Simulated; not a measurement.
Runs of the program on SnS. It takes space group F-43m (No. 216, cubic). The conventional cell has a = 6.530 Å, b = 6.530 Å, c = 6.530 Å, α = 90.00°, β = 90.00°, γ = 90.00°. Sn (site symmetry -43m) has 4 S at 2.83 Å as nearest neighbours. Around S (site symmetry -43m) lie 4 Sn at 2.83 Å. Measurements of this composition are mostly on another form, of space group No. 62.

```tsv
task	level	spin	cell	k mesh	smearing	points for each segment of the path	gap on the mesh (eV)	pressure (GPa)	relaxed volume (Å³/atom)
Born charges and dielectric tensor	LDA	off	as given	7 × 7 × 7	fixed	-	0.28	-	-
relaxation of cell and atoms	PBEsol+D4	off	relaxed	7 × 7 × 7	fermi-dirac 0.05 eV	-	(b)	0.0	32.39
relaxation of cell and atoms	RPBE	off	relaxed	7 × 7 × 7	fermi-dirac 0.05 eV	-	0.62	0.0	36.10
band structure	RPBE	off	as given	7 × 7 × 7	fermi-dirac 0.05 eV	14	0.51	1.3	-
band structure	PBEsol	SOC, no magnetisation	as given	5 × 5 × 5	fermi-dirac 0.05 eV	14	-	-1.8	-
relaxation of cell and atoms	RPBE+D3(BJ)	off	relaxed	7 × 7 × 7	fermi-dirac 0.05 eV	-	0.45	0.0	(a)
relaxation of cell and atoms	PBEsol+D3(BJ)	off	relaxed	7 × 7 × 7	fermi-dirac 0.05 eV	-	0.13	0.0	32.80
band structure	revPBE	off	as given	7 × 7 × 7	fermi-dirac 0.05 eV	14	0.49	0.9	-
```

Alike in all rows: potentials or basis built-in PAW; cutoff (eV) 420.

Estimate the missing entries.

(a) 34.06; (b) none.

Caveats: the PAW data sets come from PBE, with cores solved anew for the run's functional, which leaves a small shift of forces and pressure; spin-orbit coupling is left out, which moves the levels of the heavy elements (some runs); odd divisions of the mesh miss points on the zone boundary, where band edges often lie, so the gap on the mesh can be too wide (some runs); the plane-wave basis is chosen anew once the cell has moved, so the energies of steps on either side of that aren't comparable (some runs); the k mesh misses the band edges, so the gap on the mesh is wider than the one along the path (some runs); the gap is small at this level, which inflates the dielectric constant (some runs); pairwise dispersion overbinds metals, which lowers pressure and volume (some runs).

A k mesh can miss the band edges, and rows without SOC leave out spin-orbit coupling on Sn.

Runs at the PBE level aren't shown here.

Cost: 8 timed runs behind this (inputs of 2 atoms) took 8.9 to 55 s of wall time each (median 15 s), on 2 threads of Intel Xeon at 2.5 GHz (Skylake/Cascade Lake). Of these: revPBE band structure, 8.9 s; RPBE band structure, 10 s; RPBE cell relaxation, 14 s; PBEsol+D4 cell relaxation, 15 s; RPBE+D3(BJ) cell relaxation, 18 s; PBEsol band structure with spin-orbit coupling, 38 s. Launch command: `dft run input.yaml --threads 2 --pin off --max-ram 5632MiB --backend cpu --events-out ev --progress --plain --runs-dir out`. This isn't a like-for-like benchmark. The hosts were shared, so the times are rough. The program was a development build.
